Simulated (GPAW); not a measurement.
Runs of GPAW 26.7.0 on Zn2SeS. Symmetry: P-4m2, No. 115, tetragonal system. The conventional cell has a = 3.909 Å, b = 3.909 Å, c = 5.522 Å, α = 90.00°, β = 90.00°, γ = 90.00°. Se (site symmetry -4m2) has 4 Zn at 2.44 Å as nearest neighbours. Zn (site symmetry 2mm) is surrounded by 2 S at 2.35 Å and 2 Se at 2.44 Å. Around S (site symmetry -4m2) lie 4 Zn at 2.35 Å. The cell comes from a database or a generator and needn't be the stable form of this composition.

```csv
task,level,cell,k mesh,optimizer,fmax,max steps,convergence,gap on the mesh (eV),pressure (GPa),relaxed volume (Å³/atom),largest force (eV/Å)
relaxation of cell and atoms,PBEsol,relaxed,5 × 5 × 4,BFGS,0.02 eV/Å,60,density=1e-05 forces=0.0001,(c),0.0,20.73,0.01
relaxation of cell and atoms,PBEsol+D3(BJ)+ATM,relaxed,5 × 5 × 4,BFGS,0.02 eV/Å,60,density=1e-05 forces=0.0001,1.65,0.0,20.23,0.02
relaxation of cell and atoms,PBEsol+D3,relaxed,5 × 5 × 4,BFGS,0.02 eV/Å,60,density=1e-05 forces=0.0001,1.67,0.0,20.16,0.01
relaxation of cell and atoms,PBEsol+D4,relaxed,5 × 5 × 4,BFGS,0.02 eV/Å,60,density=1e-05 forces=0.0001,1.63,0.1,(a),0.02
relaxation of cell and atoms,PBEsol+D3(BJ),relaxed,5 × 5 × 4,BFGS,0.02 eV/Å,60,density=1e-05 forces=0.0001,1.67,0.0,20.14,0.02
single point,PBEsol,as given,7 × 7 × 5,-,-,-,-,(b),-1.2,-,-
single point,PBEsol,"atoms moved at random, drawn with an rms of 0.05 Å",7 × 7 × 5,-,-,-,-,1.47,-1.1,-,0.51
```

Alike in all rows: potentials or basis PAW data sets generated in the run's folder for this functional, pw; no spin polarisation; cutoff (eV) 600; smearing fermi-dirac 0.05 eV.

**Question.** Fill in the values left out.

**Answer.** (a) 20.33; (b) 1.49; (c) 1.56.

Caveats: the real-space grid changes only in steps as the cell moves (some runs).

A k mesh can miss the band edges, and the runs leave out spin-orbit coupling on Se.

Timing: 7 timed runs behind this (inputs of 4 atoms) took 50 s to 2.2 min of wall time each (median 90 s), on one thread of Intel Xeon Platinum 8488C (Sapphire Rapids). Among them: PBEsol+D4 cell relaxation, 73 s; PBEsol cell relaxation, 81 s; PBEsol+D3(BJ) cell relaxation, 90 s; PBEsol single point (2 runs), 50 s to 2.2 min each; PBEsol+D3 cell relaxation, 94 s. Each time covers all that its run computed. The hosts were shared with other jobs, which can slow a run.
